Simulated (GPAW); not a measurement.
# Ag (P6_3/mmc) in GPAW: a series of runs, part 2 of 2

GPAW 26.7.0. Earlier steps stand in the parts before.

## (3) Relaxation of cell and atoms, PBEsol+D4

Input file run.py:

```python
from ase import Atoms
from ase.calculators.mixing import SumCalculator
from ase.filters import FrechetCellFilter
from ase.io import write
from ase.optimize import BFGS
from dftd4.ase import DFTD4
from gpaw import GPAW, PW, setup_paths

setup_paths.insert(0, '.')

atoms = Atoms(['Ag', 'Ag'],
              cell=[[2.93, 0.0, 0.0],
                    [-1.465, 2.5374544331, 0.0],
                    [0.0, 0.0, 4.79]],
              scaled_positions=[[0.6666666667, 0.3333333333, 0.75],
                                [0.3333333333, 0.6666666667, 0.25]],
              pbc=True)

calc = GPAW(mode=PW(600),
            xc='PBEsol',
            kpts={'size': (8, 8, 4), 'gamma': True},
            occupations={'name': 'fermi-dirac', 'width': 0.05},
            nbands=31,
            convergence={'density': 1e-05, 'forces': 0.0001},
            maxiter=150,
            txt='gpaw.txt')
atoms.calc = SumCalculator([calc, DFTD4(method='pbesol')])
opt = BFGS(FrechetCellFilter(atoms), trajectory='relax.traj', logfile='-')
done = opt.run(fmax=0.02, steps=60)
calc.write('gs.gpw')
write('result.traj', atoms)
print('Converged:', done)
print('Cell:', atoms.cell.cellpar().round(4))
print('Volume:', round(atoms.get_volume(), 4))
print(atoms.get_scaled_positions().round(5))
```

Potentials or basis: PAW data sets generated in the run's folder for this functional, pw.

Launch:

```
> gpaw-setup -f PBEsol Ag
> OMP_NUM_THREADS=1 python run.py
```

gpaw.txt:

```text
__  _  _
 | _ |_)|_||  |
 |__||  | ||/\| - 26.7.0

Input parameters:
  mode=PW(ecut=600.0),
  convergence={'density': 1e-05, 'forces': 0.0001},
  kpts=MonkhorstPack(size=(8, 8, 4), gamma=True),
  maxiter=150,
  nbands=31,
  occupations=Occupations(name='fermi-dirac', width=0.05),
  xc=XC(name='PBEsol')

Diagonalizing LCAO Hamiltonian
Converting LCAO to pw mode

          Ag

        Ag

Atoms  # Å, Bohr magnetons
|   | symbol |         x |        y |        z |    initial magnetic moments |
|---|--------|-----------|----------|----------|-----------------------------|
| 0 |     Ag |  1.465000 | 0.845818 | 3.592500 | ( 0.0000,  0.0000,  0.0000) |
| 1 |     Ag | -0.000000 | 1.691636 | 1.197500 | ( 0.0000,  0.0000,  0.0000) |
[... 184 lines left out ...]
|         24 |        27.567 |     0.000 |
|         25 |        27.567 |     0.000 |
|        ... |               |           |
|         30 |        32.339 |     0.000 |

No gap
No difference between direct/indirect transitions

Stress tensor  # eV/Ang^3
|        x |         y |         z |
|----------|-----------|-----------|
| 0.034124 |  0.000000 |  0.000000 |
| 0.000000 |  0.034124 | -0.000000 |
| 0.000000 | -0.000000 |  0.042726 |

Forces  # eV/Ang
|        x |        y |        z |
|----------|----------|----------|
|  0.00000 | -0.00000 |  0.00001 |  # Ag   0
| -0.00000 |  0.00000 | -0.00001 |  # Ag   1

Interpolating wave functions to new cell
[... 194 lines left out ...]
|         24 |        28.090 |     0.000 |
|         25 |        28.090 |     0.000 |
|        ... |               |           |
|         30 |        33.042 |     0.000 |

No gap
No difference between direct/indirect transitions

Stress tensor  # eV/Ang^3
|         x |         y |        z |
|-----------|-----------|----------|
|  0.023103 | -0.000000 | 0.000000 |
| -0.000000 |  0.023103 | 0.000000 |
|  0.000000 |  0.000000 | 0.031382 |

Forces  # eV/Ang
|        x |        y |        z |
|----------|----------|----------|
| -0.00000 |  0.00000 | -0.00004 |  # Ag   0
|  0.00000 | -0.00000 |  0.00004 |  # Ag   1

Interpolating wave functions to new cell
[... 144 lines left out ...]
SCF iterations
|iter     | |      energy | eigst |  dens |force |
|---------|-|-------------|-------|-------|------|
|iter:   1| |   -7.408712 | -1.02 |       |      |
|iter:   2| |   -7.252512 | -3.88 | -1.30 |      |
|iter:   3| |   -6.828981 | -3.02 | -1.36 |      |
|iter:   4| |   -6.835121 | -3.80 | -2.25 |      |
|iter:   5| |   -6.840111c| -3.56 | -2.52 |      |
|iter:   6| |   -6.840128c| -6.27 | -3.48 |      |
|iter:   7| |   -6.840125c| -6.56 | -3.76 |      |
|iter:   8| |   -6.840124c| -8.45c| -4.68 |      |
|iter:   9| |   -6.840124c| -8.06c| -5.19c|      |
|iter:  10| |   -6.840124c| -9.18c| -6.33c|-3.93 |
|iter:  11| |   -6.840124c|-10.31c| -6.72c|-4.29c|

Converged in 11 steps
Energy contributions relative to reference atoms: (reference = -289057.935154)

Energy contributions:
  Kinetic:          -1.441923
  Coulomb:          -0.397592
  Zero:              0.352758
  External:          0.000000
  Xc:               -5.348048
  Entropy:          -0.010639
  Spinorbit:         0.000000
  ----------------------------
  Free energy:      -6.845443
  Extrapolated:     -6.840124
[... 461 lines left out ...]
Stress tensor  # eV/Ang^3
|         x |         y |         z |
|-----------|-----------|-----------|
| -0.021354 |  0.000000 |  0.000000 |
|  0.000000 | -0.021354 |  0.000000 |
|  0.000000 |  0.000000 | -0.015914 |

Forces  # eV/Ang
|        x |       y |        z |
|----------|---------|----------|
|  0.00000 | 0.00000 |  0.00002 |  # Ag   0
| -0.00000 | 0.00000 | -0.00002 |  # Ag   1

Interpolating wave functions to new cell

          Ag

        Ag

Atoms  # Å, Bohr magnetons
|   | symbol |         x |        y |        z |    initial magnetic moments |
|---|--------|-----------|----------|----------|-----------------------------|
| 0 |     Ag |  1.427717 | 0.824293 | 3.466183 | ( 0.0000,  0.0000,  0.0000) |
| 1 |     Ag | -0.000000 | 1.648585 | 1.155395 | ( 0.0000,  0.0000,  0.0000) |
[... 191 lines left out ...]
Stress tensor  # eV/Ang^3
|         x |         y |         z |
|-----------|-----------|-----------|
| -0.022354 |  0.000000 | -0.000000 |
|  0.000000 | -0.022354 |  0.000000 |
| -0.000000 |  0.000000 | -0.018716 |

Forces  # eV/Ang
|       x |       y |        z |
|---------|---------|----------|
| 0.00000 | 0.00000 |  0.00002 |  # Ag   0
| 0.00000 | 0.00000 | -0.00002 |  # Ag   1

Interpolating wave functions to new cell

          Ag

        Ag

Atoms  # Å, Bohr magnetons
|   | symbol |         x |        y |        z |    initial magnetic moments |
|---|--------|-----------|----------|----------|-----------------------------|
| 0 |     Ag |  1.429573 | 0.825364 | 3.456524 | ( 0.0000,  0.0000,  0.0000) |
| 1 |     Ag | -0.000000 | 1.650728 | 1.152173 | ( 0.0000,  0.0000,  0.0000) |
[... 191 lines left out ...]
Stress tensor  # eV/Ang^3
|         x |         y |         z |
|-----------|-----------|-----------|
| -0.021952 |  0.000000 |  0.000000 |
|  0.000000 | -0.021952 | -0.000000 |
|  0.000000 | -0.000000 | -0.020052 |

Forces  # eV/Ang
|       x |        y |        z |
|---------|----------|----------|
| 0.00000 |  0.00000 | -0.00002 |  # Ag   0
| 0.00000 | -0.00000 |  0.00002 |  # Ag   1

Interpolating wave functions to new cell

          Ag

        Ag

Atoms  # Å, Bohr magnetons
|   | symbol |         x |        y |        z |    initial magnetic moments |
|---|--------|-----------|----------|----------|-----------------------------|
| 0 |     Ag |  1.432223 | 0.826894 | 3.447806 | ( 0.0000,  0.0000,  0.0000) |
| 1 |     Ag | -0.000000 | 1.653789 | 1.149265 | ( 0.0000,  0.0000,  0.0000) |
[... 198 lines left out ...]
Forces  # eV/Ang
|        x |        y |        z |
|----------|----------|----------|
| -0.00000 |  0.00000 | -0.00004 |  # Ag   0
|  0.00000 | -0.00000 |  0.00004 |  # Ag   1

# Writing to gs.gpw (mode='')
```

stdout:

```text
Step          Energy          fmax
BFGS:    0       -7.451742        1.061258
BFGS:    1       -7.487139        0.852547
BFGS:    2       -7.536172        0.191386
BFGS:    3       -7.538246        0.078563
BFGS:    4       -7.538315        0.059683
BFGS:    5       -7.538516        0.045046
BFGS:    6       -7.538732        0.038327
BFGS:    7       -7.538991        0.015364
Converged: True
Cell: [  2.8644   2.8644   4.5971  90.      90.     120.    ]
Volume: 32.6658
[[0.66667 0.33333 0.75   ]
 [0.33333 0.66667 0.25   ]]
```

Results:

```yaml
Free_energy: -7.5442 eV
Relaxed_volume: 16.33 Å³/atom
Relaxed_cell: a = 2.864 Å, b = 2.864 Å, c = 4.597 Å, α = 90.00°, β = 90.00°, γ = 120.00°
Space_group_after_relaxing_to_0.05_Å: P6_3/mmc (No. 194)
Energy_gained_by_relaxing: 43.6 meV/atom
Ionic_steps: 8
Pressure_after_relaxing: 0.1 GPa
Band_gap_on_the_k_mesh: none (metal or under the smearing width)
Dispersion_energy_per_atom: -0.344 eV
```

The path:
| step | energy change (eV) | largest force (eV/Å) | pressure (GPa) | volume (Å³) |
| --- | --- | --- | --- | --- |
| 1 | 0.0000 | 0.0000 | -8.62 | 35.61 |
| 2 | -0.0354 | 0.0000 | -6.94 | 34.89 |
| 3 | -0.0844 | 0.0000 | 1.58 | 32.31 |
| 4 | -0.0865 | 0.0000 | -0.14 | 32.73 |
| 5 | -0.0866 | 0.0000 | 0.00 | 32.70 |
| 6 | -0.0868 | 0.0000 | 0.25 | 32.63 |
| 7 | -0.0870 | 0.0000 | 0.27 | 32.63 |
| 8 | -0.0872 | 0.0000 | 0.13 | 32.67 |

Final structure:
```xyz
2
Lattice="2.8644 0.0000 0.0000 -1.4322 2.4807 0.0000 0.0000 0.0000 4.5971" Properties=species:S:1:pos:R:3 pbc="T T T"
Ag    1.4322    0.8269    3.4478
Ag    0.0000    1.6538    1.1493
```

Levels at points of the mesh, in eV from the Fermi level:
```csv
k point,band 13,band 14,band 15,band 16,band 17,band 18,band 19,band 20,band 21,band 22
"(0.00, 0.00, 0.00)",-4.36,-4.07,-4.07,-2.89,-2.89,-0.32,4.26,15.90,18.36,18.43
"(0.00, 0.00, 0.50)",-4.52,-4.52,-3.23,-3.23,-3.23,-3.23,12.02,12.02,16.33,16.33
"(0.50, 0.50, 0.00)",-3.77,-2.78,-2.65,-2.61,0.18,1.74,7.32,7.56,10.05,10.81
"(0.50, 0.50, 0.50)",-2.96,-2.96,-2.68,-2.68,0.77,0.77,4.97,4.97,14.04,14.04
```

Caveat: the real-space grid changes only in steps as the cell moves; pairwise dispersion overbinds metals, which lowers pressure and volume.
